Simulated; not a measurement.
The system is HfPbO3.

```
CELL_PARAMETERS angstrom
4.15548 0.00000 0.00000
0.00000 4.15548 0.00000
0.00000 0.00000 4.15548
ATOMIC_POSITIONS crystal
Pb 0.00000 0.00000 0.00000
Hf 0.50000 0.50000 0.50000
O 0.50000 0.50000 0.00000
O 0.50000 0.00000 0.50000
O 0.00000 0.50000 0.50000
```

The cell comes from a database or a generator and needn't be the stable form of this composition.

| Quantity | Value |
| --- | --- |
| Program | unnamed code |
| Task | relaxation of cell and atoms |
| Functional | PBEsol |
| Dispersion | D3(BJ) |
| Potentials or basis | built-in PAW |
| Cutoff | 420 eV (not typed: the program's choice for these potentials) |
| k mesh | 7 × 7 × 7 |
| Occupations | fermi-dirac, width 0.05 eV |
| Spin | no spin polarisation |

At the start: volume 14.35 Å³/atom.

Problem. Where does the relaxation end?

Solution. It ends after 7 steps and the volume is 13.76 Å³/atom (-4.1 %); space group Pm-3m (No. 221, to 0.05 Å).

Step by step:
| step | energy change (eV) | largest force (eV/Å) | volume (Å³) |
| --- | --- | --- | --- |
| 1 | 0.0000 | 0.0000 | 71.76 |
| 2 | -0.0646 | 0.0000 | 67.46 |
| 3 | -0.0761 | 0.0000 | 68.96 |
| 4 | -0.0766 | 0.0000 | 68.87 |
| 5 | -0.0679 | 0.0000 | 68.87 |
| 6 | -0.0682 | 0.0000 | 68.79 |
| 7 | -0.0678 | 0.0000 | 68.79 |

Final structure:
```yaml
crystal:
  lattice:
    - [4.09730, 0.00000, 0.00000]
    - [0.00000, 4.09730, 0.00000]
    - [0.00000, 0.00000, 4.09730]
  atoms:
    - { symbol: Pb, position: [0.00000, 0.00000, 0.00000] }
    - { symbol: Hf, position: [0.50000, 0.50000, 0.50000] }
    - { symbol: O, position: [0.50000, 0.50000, 0.00000] }
    - { symbol: O, position: [0.50000, 0.00000, 0.50000] }
    - { symbol: O, position: [0.00000, 0.50000, 0.50000] }
```

Caveat: the plane-wave basis is chosen anew once the cell has moved, so the energies of steps on either side of that aren't comparable; the pressure holds a Pulay correction of +0.6 GPa for the finite cutoff; the PAW data sets come from PBE, with cores solved anew for the run's functional, which leaves a small shift of forces and pressure.

Time and hardware: the PBEsol+D3(BJ) cell relaxation behind this (5 atoms in its input) took 14 s (wall time) on 2 threads of Arm Neoverse V2, with a peak memory of 0.4 GiB. Command: `dft run input.yaml --threads 2 --pin off --max-ram 5632MiB --backend cpu --events-out ev --progress --plain --runs-dir out`. The host was shared with other jobs. The program was a development build.
